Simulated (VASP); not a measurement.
Write the native input for VASP 6.6.1 that does the following.

```
Task                   : single point
Functional             : r2SCAN
Potentials or basis    : VASP PAW PBE potentials, release 64 (Zn, Ni, C)
Cutoff                 : 900 eV
k mesh                 : 6 × 6 × 6
Occupations            : gaussian, width 0.02 eV
Spin                   : collinear spin, ferromagnetic start
Starting moments       : [0.0, 1.0, 1.0, 1.0, 0.0] μB
Further INCAR settings : ADDGRID = False; ALGO = Normal; EDIFF = 1e-08
```

The structure of ZnNi3C lies in POSCAR:

```
ZnNi3C
1.0
    3.7662530000      0.0000000000      0.0000000000
    0.0000000000      3.7662530000      0.0000000000
    0.0000000000      0.0000000000      3.7662530000
Zn Ni C
1 3 1
Direct
    0.0000000000      0.0000000000      0.0000000000
    0.5000000000      0.0000000000      0.5000000000
    0.5000000000      0.5000000000      0.0000000000
    0.0000000000      0.5000000000      0.5000000000
    0.5000000000      0.5000000000      0.5000000000
```

The cell comes from a database or a generator and needn't be the stable form of this composition.

One way to write it, as run:

INCAR

```
PREC = Accurate
ENCUT = 900
EDIFF = 1E-8
ISMEAR = 0
SIGMA = 0.02
LREAL = F
LASPH = T
NELM = 100
ALGO = Normal
ISIF = 2
LWAVE = F
LCHARG = F
ISPIN = 2
MAGMOM = 0 1 1 1 0
LORBIT = 11
LMAXMIX = 4
METAGGA = R2SCAN
LMIXTAU = T
ADDGRID = F
```

KPOINTS

```
Automatic mesh
0
Gamma
  6 6 6
```

Potentials or basis: VASP PAW PBE potentials, release 64 (Zn, Ni, C).

Launch:

```bash
$ cat potpaw_PBE.64/Zn/POTCAR potpaw_PBE.64/Ni/POTCAR potpaw_PBE.64/C/POTCAR > POTCAR
$ mpirun -np 1 vasp_std > vasp.out
```

It gave:

```
Pressure                                              : -4.7 GPa
Band gap on the k mesh                                : none (metal or under the smearing width)
Net moment                                            : 0.24 μB per cell
Site moments                                          : Zn -0.00; Ni +0.08; C +0.01 μB
Valence electrons inside the program's atomic spheres : Zn 10.77; Ni 9.54; C 2.44
```

Caveat: the PAW data sets were made with another functional, which shifts forces and pressure a little.

Run time: 9.4 min on 1 thread of Intel(R) Xeon(R) Platinum 8259CL CPU @ 2.50GHz (Skylake/Cascade Lake) (shared host), peak memory 0.4 GiB.
